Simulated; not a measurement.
Crystal: TiNi.

```xyz
4
Lattice="2.8837 0.0000 0.0000 0.0000 4.1062 0.0000 -0.6446 0.0000 4.6227" Properties=species:S:1:pos:R:3 pbc="T T T"
Ni   -0.0011    3.0796    0.8080
Ni    2.2402    1.0266    3.8146
Ti    1.5161    1.0266    1.3017
Ti    0.7230    3.0796    3.3209
```

Program: an electronic-structure code. Alike in all runs: task band structure; potentials or basis all-electron LAPW, scalar-relativistic; spin collinear, ferromagnetic start; cell as given; k mesh 9 × 7 × 6; smearing fermi-dirac 0.05 eV; basis error allowed 0.002 eV/atom.

Question: Order these runs on this cell by their pressure, lowest first.
A. level PBEsol; cutoff (eV) 274
B. level r2SCAN; cutoff (eV) 274
C. level LDA; cutoff (eV) 273

Answer: C (-11.3 GPa), A (-5.9 GPa), B (-3.2 GPa).

Caveats: the starting moments weren't kept.

Wall times with 4 atoms in the input: LDA band structure, 42 s; PBEsol band structure, 42 s; r2SCAN band structure, 75 s. They ran on 4 threads of Arm Neoverse V2. This isn't a like-for-like benchmark. The hosts were shared, and the program was a development build.
